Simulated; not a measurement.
## ZrO2 under changes of volume

One of the cells (10.990 Å³/atom); the others are scaled copies at fixed shape and fractional positions:

```
CELL_PARAMETERS angstrom
0.00000 2.54507 2.54507
2.54507 0.00000 2.54507
2.54507 2.54507 0.00000
ATOMIC_POSITIONS crystal
Zr 0.00000 0.00000 0.00000
O 0.75000 0.75000 0.75000
O 0.25000 0.25000 0.25000
```

Measurements of this composition are mostly on another form, of space group No. 14.

| Property | Result |
| --- | --- |
| Program | unnamed code |
| Functional | LDA |
| Potentials or basis | all-electron LAPW, scalar-relativistic |
| Cutoff | 289 eV (chosen from the basis error) |
| Basis error allowed | 0.002 eV/atom |
| k mesh | 9 × 9 × 9 |
| Occupations | fermi-dirac, width 0.05 eV |
| Spin | no spin polarisation |

```tsv
volume (Å³/atom)	energy over the lowest point (meV/atom)	pressure (GPa)	gap on the mesh (eV)
10.331	5.23	6.9	3.46
10.551	0.00	0.9	3.41
10.770	?	?	?
10.990	12.27	-9.4	3.30
11.210	28.24	-13.8	3.24
11.430	49.89	-17.7	3.19
11.650	76.63	-21.2	3.14
```

Question: What does the run at 10.770 Å³/atom give?

Answer: Energy over the lowest point 2.61 meV/atom; pressure -4.6 GPa; gap on the mesh 3.35 eV.

Worked out: A Birch-Murnaghan fit of order 3 (a polynomial in V^(-2/3)) to the other rows has its minimum at 10.58 Å³/atom with B0 = V·E''(V) = 271 GPa and B' = 4.3. It gives 2.61 meV/atom at 10.770 Å³/atom, against the run's 2.61, and -dE/dV = -4.6 GPa, against -4.6. A straight line through the other rows of the gap, of slope -2.7 eV per unit of ln V, gives 3.35 eV, against the run's 3.35.

Energies are extrapolated to zero smearing.

Caveats: an odd mesh through Γ misses points on the zone boundary, where band edges often lie. Spin-orbit coupling on Zr is left out.

The runs don't all hold the same shells in valence.

Run times: 7 timed runs behind this (LDA single point; inputs of 3 atoms) took 6.1 to 6.7 s of wall time each (median 6.3 s), on 2 threads of Arm Neoverse V1. Launch command: `dft run input.yaml --threads 2 --pin off --max-ram 6144MiB --backend cpu --events-out ev --progress --plain --runs-dir out`. The hosts were shared with other jobs. The program was a development build.
